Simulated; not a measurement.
# Which way does NaCl + LiF ⇌ NaF + LiCl run?

Plane-wave DFT with scalar-relativistic PAW potentials, cutoff 420 eV, Γ-centred meshes chosen by cell and gap, Gaussian smearing with energies taken to zero width. Every cell was relaxed (cell and atoms) in a run of its own, within the symmetry of its start. Functional: PBE+D3(BJ).

Total energies hold large constants for each element; a whole number of eV per atom of each element is taken off below, which cancels in a balanced reaction.

| compound | lowest structure computed | structures tried | V (Å³/atom) | gap on mesh (eV) | E (eV per formula unit, common shift removed) |
| --- | --- | --- | --- | --- | --- |
| NaCl | Fm-3m | 1 | 21.67 | 5.24 | -4.9850 |
| LiF | Fm-3m | 1 | 8.00 | 9.27 | -5.5260 |
| NaF | Fm-3m | 1 | 12.40 | 6.33 | -5.7715 |
| LiCl | Fm-3m | 2 | 15.97 | 6.66 | -4.2947 |

Task: Work out the reaction energy at 0 K.

Result: ΔE = E(NaF) + E(LiCl) − E(NaCl) − E(LiF) = 0.445 eV, or 43 kJ per mole of reaction (111 meV/atom). The left side is lower: Na takes Cl and Li takes F. The smaller cation ends with the smaller anion, the pairing that gives the greater sum of ionic lattice energies, which go as 1/(r₊ + r₋). All four are computed as solids; where they are solids at ordinary conditions entropy changes little. A lower structure that wasn't tried would shift the value, and mixed crystals may lie lower than either side.

Time and hardware: 4 timed runs behind this (PBE+D3(BJ) cell relaxation; inputs of 2 atoms) took 1.4 to 3.1 s of wall time each, on 1 to 4 threads of various Arm Neoverse and Intel Xeon processors (where recorded). Launch command of the longest: `dft run input.yaml --threads 2 --pin off --max-ram 6144MiB --backend cpu --events-out ev --progress --plain --runs-dir out`. Some hosts were shared, and the program was a development build.
